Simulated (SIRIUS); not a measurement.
## Zr: equation of state with PBEsol

The system is Zr.

```
CELL_PARAMETERS angstrom
-1.81000 1.81000 1.81000
1.81000 -1.81000 1.81000
1.81000 1.81000 -1.81000
ATOMIC_POSITIONS crystal
Zr 0.00000 0.00000 0.00000
```

This isn't the form of Zr at room conditions, which is hcp.

```yaml
Program: SIRIUS 7.12.0
Task: equation of state
Functional: PBEsol
Potentials_or_basis: PseudoDojo 0.4.1 PBEsol standard (scalar relativistic)
Cutoff: 915 eV
Density_cutoff: 3659 eV
k_mesh: 10 × 10 × 10
Occupations: fermi-dirac, width 0.05 eV
Spin: no spin polarisation
```

```yaml
Equilibrium_volume: "21.71 Å³/atom (rough: see the caveat)"
Bulk_modulus: 89 GPa (rough)
```

Energy against volume, from the lowest point:
```tsv
volume (Å³/atom)	energy (meV/atom)
22.296	0.00
22.770	9.31
23.245	23.45
23.719	41.94
24.193	64.41
24.668	90.55
25.142	120.11
```

All runs of the series together: 100 s on 1 thread of AMD EPYC 7R43 64-Core Processor (Zen 3), with other jobs on the host.

Caveat: the minimum lies near or beyond the end of the volumes run.
